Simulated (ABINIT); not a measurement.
Here is an ABINIT 10.8.3 (patched build) calculation.

File run.abi:

```
# Pseudopotentials
pp_dirpath "./"
pseudos "Si.upf, C.upf"

# Structure
acell 3*1.0 Angstrom
rprim
     0.0000000000     2.1790000000     2.1790000000
     2.1790000000     0.0000000000     2.1790000000
     2.1790000000     2.1790000000     0.0000000000
ntypat 2
znucl 14 6
natom 2
typat 1 2
xred
     0.0000000000     0.0000000000     0.0000000000
     0.7500000000     0.7500000000     0.7500000000

# Plane-wave basis
ecut 1006.821291 eV

# k points
kptopt 1
ngkpt 8 8 8
nshiftk 1
shiftk 0.0 0.0 0.0

# Exchange and correlation
ixc 7

# Bands and occupations
nband 8
occopt 3
tsmear 0.00183747

# SCF cycle
nstep 100
tolvrs 1.0e-10

# Output
iomode 3
prtwf 0
prtden 0
prteig 0
prtebands 0
```

Potentials or basis: PseudoDojo NC SR LDA v0.4.1 standard.

Command:

```sh
$ abinit run.abi > log 2>&1
```

What does it give for the pressure?

-5.2 GPa.

Predict the band gap on the k mesh.

1.33 eV, indirect (least direct gap 4.53 eV).

**Measured values to compare with.**

From “Insight into the structural, elastic and electronic properties of a new orthorhombic 6O-SiC polytype”, 2020, pmc:7200658, for a bulk crystal of SiC: band gap 2.4 eV (indirect).

Measured gap of SiC: 2.4 eV (indirect; quoted in “Insight into the structural, elastic and electronic properties of a new orthorhombic 6O-SiC polytype”, 2020, pmc:7200658). This calculation gives 1.33 eV (-1.07 eV). The value is that of LDA on a finite k mesh, which can miss the band edges, without temperature or zero-point motion. Semilocal functionals fall short of measured gaps as a rule.

The LDA single point behind this (2 atoms in its input) needed 9.4 s of wall time on one thread of Intel Xeon. The host was shared with other jobs.
